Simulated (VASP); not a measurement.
Here is a VASP 6.6.1 calculation.

run.py

```python
from ase.calculators.vasp import Vasp
from ase.dft.dos import DOS
from ase.io import read

atoms = read('MgRh.cif', primitive_cell=True, subtrans_included=False)
calc = Vasp(
    directory='calc',
    xc='pbe',
    pp='PBE',
    setups='recommended',
    prec='Accurate',
    encut=520,
    ediff=1e-06,
    ismear=1,
    sigma=0.1,
    lreal=False,
    lasph=True,
    nelm=100,
    algo='Normal',
    isif=2,
    lwave=False,
    lcharg=False,
    lorbit=10,
    lsorbit=True,
    gga_compat=False,
    lmaxmix=4,
    ivdw=263,
    kpts=[7, 7, 7],
    gamma=True,
    nbands=29,
)
atoms.calc = calc

print('energy (eV):', atoms.get_potential_energy())
print('free energy (eV):', atoms.get_potential_energy(force_consistent=True))
print('forces (eV/A):')
print(atoms.get_forces())
print('stress (eV/A^3, Voigt):', atoms.get_stress())
print('Fermi level (eV):', calc.get_fermi_level())
dos = DOS(calc, width=0.2, window=(-10, 10), npts=201)
print('E - E_F (eV), DOS (1/eV)')
for e, g in zip(dos.get_energies(), dos.get_dos()):
    print(f'{e:8.3f} {g:10.4f}')
```

MgRh.cif

```cif
data_MgRh
_cell_length_a 3.09920000
_cell_length_b 3.09920000
_cell_length_c 3.09920000
_cell_angle_alpha 90.00000000
_cell_angle_beta 90.00000000
_cell_angle_gamma 90.00000000
_space_group_name_H-M_alt 'Pm-3m'
_space_group_name_Hall '-P 4 2 3'
_space_group_IT_number 221
loop_
_space_group_symop_operation_xyz
'x,y,z'
'-x,-y,-z'
'-y,x,z'
'y,-x,-z'
'-x,-y,z'
'x,y,-z'
'y,-x,z'
'-y,x,-z'
'x,-y,-z'
'-x,y,z'
'-y,-x,-z'
'y,x,z'
'-x,y,-z'
'x,-y,z'
'y,x,-z'
'-y,-x,z'
'z,x,y'
'-z,-x,-y'
'z,-y,x'
'-z,y,-x'
'z,-x,-y'
'-z,x,y'
'z,y,-x'
'-z,-y,x'
'-z,x,-y'
'z,-x,y'
'-z,-y,-x'
'z,y,x'
'-z,-x,y'
'z,x,-y'
'-z,y,x'
'z,-y,-x'
'y,z,x'
'-y,-z,-x'
'x,z,-y'
'-x,-z,y'
'-y,z,-x'
'y,-z,x'
'-x,z,y'
'x,-z,-y'
'-y,-z,x'
'y,z,-x'
'-x,-z,-y'
'x,z,y'
'y,-z,-x'
'-y,z,x'
'x,-z,y'
'-x,z,-y'
loop_
_atom_site_label
_atom_site_type_symbol
_atom_site_symmetry_multiplicity
_atom_site_Wyckoff_symbol
_atom_site_fract_x
_atom_site_fract_y
_atom_site_fract_z
_atom_site_occupancy
Rh1 Rh 1 b 0.5000000000 0.5000000000 0.5000000000 1
Mg1 Mg 1 a 0.0000000000 0.0000000000 0.0000000000 1
```

Potentials or basis: VASP PAW PBE potentials, release 64 (Rh_pv, Mg).

Run with:

```console
$ python run.py
```

(1) What does it give for the pressure?

(2) Estimate the Hirshfeld charges.

(3) Predict the dispersion energy per atom.

Answers

(1) -4.7 GPa.

(2) Rh -0.04; Mg +0.04 e.

(3) -0.964 eV.

Cost: the VASP run behind this (2 atoms in its input) took 2.1 min of wall time on one MPI rank of Intel Xeon Platinum 8488C (Sapphire Rapids). The host was shared with other jobs, which can slow a run.
